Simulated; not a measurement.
Relax this structure to zero stress and force, keeping its symmetry:

```cif
data_structure
_symmetry_space_group_name_H-M 'P 1'
_symmetry_Int_Tables_number 1
_cell_length_a 3.9764
_cell_length_b 3.9764
_cell_length_c 3.9764
_cell_angle_alpha 90.000
_cell_angle_beta 90.000
_cell_angle_gamma 90.000
_cell_volume 62.87
loop_
_atom_site_label
_atom_site_type_symbol
_atom_site_fract_x
_atom_site_fract_y
_atom_site_fract_z
_atom_site_occupancy
Na1 Na 0.00000 0.00000 0.00000 1
Nb1 Nb 0.50000 0.50000 0.50000 1
O1 O 0.50000 0.50000 0.00000 1
O2 O 0.00000 0.50000 0.50000 1
O3 O 0.50000 0.00000 0.50000 1
```

Method: DFT PBE+D3(BJ), scalar-relativistic, plane waves, PAW.

Plane waves to 420 eV, a k mesh through Γ of 8×8×8 on the computed 5-atom cell and Gaussian smearing (0.02 eV); no spin polarisation.

Q: What does it relax to?

A: The volume drops by 0.19 Å³/atom to 12.38 Å³/atom, and the energy falls by 1.7 meV/atom. Final structure:
```
Na Nb O
1.0
     3.95593    0.00000    0.00000
     0.00000    3.95593    0.00000
     0.00000    0.00000    3.95593
Na Nb O
1 1 3
Direct
  0.00000 0.00000 0.00000
  0.50000 0.50000 0.50000
  0.50000 0.50000 0.00000
  0.00000 0.50000 0.50000
  0.50000 0.00000 0.50000
```

Symmetry holds off the tilts and polar distortions that many cubic perovskites undergo.

Cost: 1 run of about 0.22 core-minutes, on Intel Xeon Platinum 8488C (Sapphire Rapids) (shared hosts).